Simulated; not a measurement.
## Computed properties of C

```
C
1.0
     0.00000    1.78037    1.78037
     1.78037    0.00000    1.78037
     1.78037    1.78037    0.00000
C
2
Direct
  0.00000 0.00000 0.00000
  0.25000 0.25000 0.25000
```

Atom numbers follow the list: C1, C2.

Structure from Materials Project entry mp-66 (possibly hypothetical), not relaxed further.

The calculation used an electronic-structure code, DFT, r2SCAN, all-electron LAPW, scalar-relativistic.

Numerical set-up: a Γ-centred 14×14×14 k mesh, Fermi–Dirac smearing of 0.03 eV, basis error target 0.5 meV/atom, no spin polarisation.

| Property | Result |
| --- | --- |
| Pressure at this cell | -0.37 GPa |
| Band gap | 4.36 eV, indirect from Γ to the line Γ–X (0.5, 0, 0.5) |
| Smallest direct gap on the path | 5.89 eV |
| Volume per atom | 5.64 Å³ |

Timing: the run behind this (2 atoms in its input) took 8.7 s of wall time on one thread (processor not recorded). The program was a development build.
